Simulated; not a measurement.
This script for a Hubbard U by linear response of TiHgO3, space group Pm-3m with the program, Python API holds a mistake.

`tihgo3_lr_u.py`:
```python
'''Hubbard U of TiHgO3 from linear response.'''

import dft as az


def main() -> None:
    structure = (
        az.Lattice.cubic(3.921312)
        .space_group(221)
        .atom('Ti', (0.5, 0.5, 0.5))
        .atom('Hg', (0.0, 0.0, 0.0))
        .atom('O', (0.5, 0.5, 0.0))
    )

    job = (
        structure.calculation()
        .functional('pbesol')
        .basis(18 * az.Ha)
        .kpoints(5)
        .occupations('fixed')
        .hubbard('Ti', 'd', u_eff='linear-response')
        .hubbard_response(amplitude=0.025)
        .band_table()
    )
    # within one cell the perturbed atoms see their images, so U is that of this cell
    found = []


    def keep(event):
        if event['event'] == 'lr_u_result':
            found.append(event['data'])


    result = job.session().plan().execute(on_event=keep)
    summary = result.report
    for orbit in found[-1]['orbits']:
        print(f'sites {orbit["sites"]}: n0 = {orbit["n0"]:.3f}, chi0 = {orbit["chi0_per_ev"]:.4f}/eV, chi = {orbit["chi_per_ev"]:.4f}/eV, U = {orbit["u_ev"]:.2f} eV')
    print('cycles:', found[-1]['n_cycles'], ' band edges:', summary.get('band_edges_ev'))


if __name__ == '__main__':
    main()
```

```console
$ python tihgo3_lr_u.py
RunWarning: iter 1: σ=0 fill of 25 bands saw a band overlap (occupied 10.3751 eV > unoccupied 9.6116 eV) — on an unconverged iterate often a transient of an unconverged empty band; one that stands at the close is told there (band_overlap_at_count); if the run fails to converge, the spectrum is likely genuinely metallic at σ=0 — use a smearing of finite width or the tetrahedron method (which not every kind of run takes: see the entry of scf.occupations.method in the input reference), with at least one empty band (raise scf.n_extra_bands, or leave it out; where the count is already the smallest k-point's plane-wave count, raise basis.ecutwfc first)
RunWarning: a fill by count may have filled part of one level: at k-index 0 the highest filled band, 10.086782 eV, and the lowest empty band, 10.086782 eV, stand 1.421e-14 eV apart, within the solve's uncertainty, 6.325e-6 eV. If they are one level, whatever splits it, however little, can move the result. A smearing (`scf.occupations.method` with a `width`) well over the split that the run's distortions make, where the deck can take one, can fill the level evenly. On an open shell (a free atom, a radical) an even fill, a smearing's or one that the run's symmetry operations hold, can lie tenths of an eV above a state that splits the level, and an energy difference taken against it is then off by as much. To look for that state on an open shell, re-run with `crystal.symmetry.detect: false`, without `crystal.symmetry.time_reversal: true` (on a non-collinear deck from a starting moment too), where the deck allows it, and compare the energies; that run can end on one of several states, or fail to converge. If the gap is true, a tighter SCF threshold (`scf.convergence.dr2_threshold`, or `saddle.dr2_threshold`, `phonons.dr2_threshold` by `fd` or `hamiltonian.hubbard.lr.dr2_threshold` [...]
RunWarning: the bands overlap at the fill by count (25 filled at each k-point of a channel): the highest filled level, 10.657509 eV at k-index 5, stands 0.5707 eV over the lowest empty one, 10.086782 eV at k-index 0, so that a fill of the lowest levels lies lower and no gap is reported. A metal, or a carrier in a host's bands, wants a smearing of finite width or the tetrahedron method (`scf.occupations.method`). A defect's level that its images broaden is meant whole, and this fill is then the right one; a shifted mesh or single k-points narrow the overlap
Traceback (most recent call last):
  File "tihgo3_lr_u.py", line 42, in <module>
    main()
    ~~~~^^
  File "tihgo3_lr_u.py", line 34, in main
    result = job.session().plan().execute(on_event=keep)
dft.NonConvergedError: a linear-response U or V: refused after the reference cell's SCF. The lowest 25 bands at every k-point are filled, with no smearing (scf.occupations.method: fixed, or a scf.occupations.width too small to smear). At k = (0.000000, 0.000000, 0.000000) (k-index 0) the highest filled band, 10.086782 eV, and the lowest empty band, 10.086782 eV, cannot be told apart: 1.421e-14 eV apart, within the solve's uncertainty, 6.325e-6 eV. If they are one level, only part of it is filled; where a perturbed SCF splits that level, the result keeps changing however small hamiltonian.hubbard.lr.d_alpha is made. If the two levels are distinct, lower that uncertainty (tighten the series' stop (on a deck hamiltonian.hubbard.lr.dr2_threshold: if unset, the tighter of the series' own default and the stop in force on the run's SCF, which is scf.convergence.dr2_threshold as typed or what another part of the input such as elastic: lays in its place; less of it where the run lowers lr.d_alpha by itself (the page of hamiltonian.hubbard.lr.dr2_threshold says how far); each SCF's setup event in the run's event stream (--events-out) reports it as dr2_threshold_ev); where that does not [...]
$ echo $?
1
```
(Warnings from the package without file and line, shortened.)

Why does it end like this?

The fault: fixed occupations, though the bands overlap at this level of theory. The change:

Script `tihgo3_lr_u.py`:
```python
'''Hubbard U of TiHgO3 from linear response.'''

import dft as az


def main() -> None:
    structure = (
        az.Lattice.cubic(3.921312)
        .space_group(221)
        .atom('Ti', (0.5, 0.5, 0.5))
        .atom('Hg', (0.0, 0.0, 0.0))
        .atom('O', (0.5, 0.5, 0.0))
    )

    job = (
        structure.calculation()
        .functional('pbesol')
        .basis(18 * az.Ha)
        .kpoints(5)
        .occupations('fermi_dirac', width=0.05)
        .hubbard('Ti', 'd', u_eff='linear-response')
        .hubbard_response(amplitude=0.025)
        .band_table()
    )
    # within one cell the perturbed atoms see their images, so U is that of this cell
    found = []


    def keep(event):
        if event['event'] == 'lr_u_result':
            found.append(event['data'])


    result = job.session().plan().execute(on_event=keep)
    summary = result.report
    for orbit in found[-1]['orbits']:
        print(f'sites {orbit["sites"]}: n0 = {orbit["n0"]:.3f}, chi0 = {orbit["chi0_per_ev"]:.4f}/eV, chi = {orbit["chi_per_ev"]:.4f}/eV, U = {orbit["u_ev"]:.2f} eV')
    print('cycles:', found[-1]['n_cycles'], ' band edges:', summary.get('band_edges_ev'))


if __name__ == '__main__':
    main()
```

The mended script runs so:

```console
$ python tihgo3_lr_u.py
sites [0]: n0 = 2.349, chi0 = -0.4368/eV, chi = -0.1495/eV, U = 4.40 eV
cycles: 1  band edges: None
```

Reading the output:
- The run is spin-unpolarised.
- The mesh is modest for a metal, so energies can be off by several to tens of meV an atom and pressures by half a GPa or more; differences at equal mesh fare better.
- A Hubbard U without spin forces both spins into the same orbitals, which can open a gap or pick a state that a spin-polarised run wouldn't.
- This cell is a computed structure, which may not be the phase found in nature.
- Gaps and levels are Kohn-Sham values on a finite set of k-points, without spin-orbit coupling.
- The computed U depends on the projectors, on the cell (the perturbed atoms see their images) and on the spin treatment typed in the script; a run with no .spin step is spin-unpolarised.
- Finished in 6.9 s on 1 thread of Arm Neoverse V2 (shared host), peak memory 0.4 GiB.

(Lines on the test bed's own set-up are left out of the output.)
